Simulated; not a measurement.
Set up this calculation, as the native input.

```
Task                              : relaxation of the atoms
Functional                        : PBE
Dispersion                        : D4
Potentials or basis               : built-in PAW
Cutoff                            : 420 eV (not typed: the program's choice for these potentials)
k mesh                            : 4 × 4 × 1
Occupations                       : fermi-dirac, width 0.05 eV
Spin                              : no spin polarisation
Boundary along the surface normal : dipole_correction
Atoms held (counted from 0)       : [0, 1, 2, 3]
Miller                            : [0, 0, 1]
Adsorbate                         : N2
Bulk formula                      : ZrS2
```

Zr2S4N, a slab with vacuum:

```
CELL_PARAMETERS angstrom
7.26000 0.00000 0.00000
-3.63000 6.28734 0.00000
0.00000 0.00000 22.01564
ATOMIC_POSITIONS crystal
S 0.33333 0.16667 0.36338
S 0.33333 0.66667 0.36338
S 0.83333 0.16667 0.36338
S 0.83333 0.66667 0.36338
Zr 0.00000 0.00000 0.42960
Zr 0.00000 0.50000 0.42960
Zr 0.50000 0.00000 0.42960
Zr 0.50000 0.50000 0.42960
S 0.16667 0.33333 0.49581
S 0.16667 0.83333 0.49581
S 0.66667 0.33333 0.49581
S 0.66667 0.83333 0.49581
N 0.91667 0.83333 0.58484
N 0.91667 0.83333 0.63481
```

The cell isn't the ideal one: N2 (upright) over a bridge site of the (0 0 1) slab of ZrS2, cut from the database cell, not relaxed.

These files were run (other wordings do the same):

input.yaml

```yaml
crystal:
  lattice:
    - [7.2599980811, 0.0, 0.0]
    - [-3.6299990407, 6.2873427697, 0.0]
    - [0.0, 0.0, 22.01564]
  atoms:
    - { symbol: S, position: [0.3333333333, 0.1666666667, 0.3633780349] }
    - { symbol: S, position: [0.3333333333, 0.6666666667, 0.3633780349] }
    - { symbol: S, position: [0.8333333334, 0.1666666667, 0.3633780349] }
    - { symbol: S, position: [0.8333333333, 0.6666666667, 0.3633780349] }
    - { symbol: Zr, position: [0.0, 0.0, 0.4295955057] }
    - { symbol: Zr, position: [0.0, 0.5, 0.4295955057] }
    - { symbol: Zr, position: [0.5, 0.0, 0.4295955057] }
    - { symbol: Zr, position: [0.5, 0.5, 0.4295955057] }
    - { symbol: S, position: [0.1666666666, 0.3333333333, 0.4958129766] }
    - { symbol: S, position: [0.1666666666, 0.8333333333, 0.4958129766] }
    - { symbol: S, position: [0.6666666667, 0.3333333333, 0.4958129766] }
    - { symbol: S, position: [0.6666666666, 0.8333333333, 0.4958129766] }
    - { symbol: "N", position: [0.9166666666, 0.8333333333, 0.5848405951] }
    - { symbol: "N", position: [0.9166666666, 0.8333333333, 0.6348050749] }
hamiltonian:
  xc: pbe
  pseudopotentials: { kind: paw }
  dispersion: d4
kpoints:
  mp_grid: { grid: [4, 4, 1] }
scf:
  occupations: { method: fermi_dirac, width: 0.05 }
output:
  forces: true
  eigenvalues: true
relax:
  f_tol: 0.02
  max_steps: 40
  constraints: [{ sites: [0, 1, 2, 3] }]
efield:
  axis: 3
  dipole_correction: true
  ramp_width: 0.04
```

Potentials or basis: built-in PAW.

Launch:

```console
$ dft run input.yaml --threads 4 --pin off --max-ram 11264MiB --backend cpu --events-out ev --progress --plain --runs-dir out
```

It gave:

```
Energy gained by relaxing       : 31.8 meV/atom
Ionic steps                     : 21
Largest force after relaxing    : 0.016 eV/Å
Band gap on the k mesh          : 1.05 eV, direct
Work function of the upper face : 5.84 eV
Work function of the lower face : 5.86 eV
Dipole across the slab          : 0.006 e·Å
```

Wall time 90 s on 4 threads of AMD EPYC 9R45 96-Core Processor (Zen 5), with other jobs on the host, peak memory 1.9 GiB.
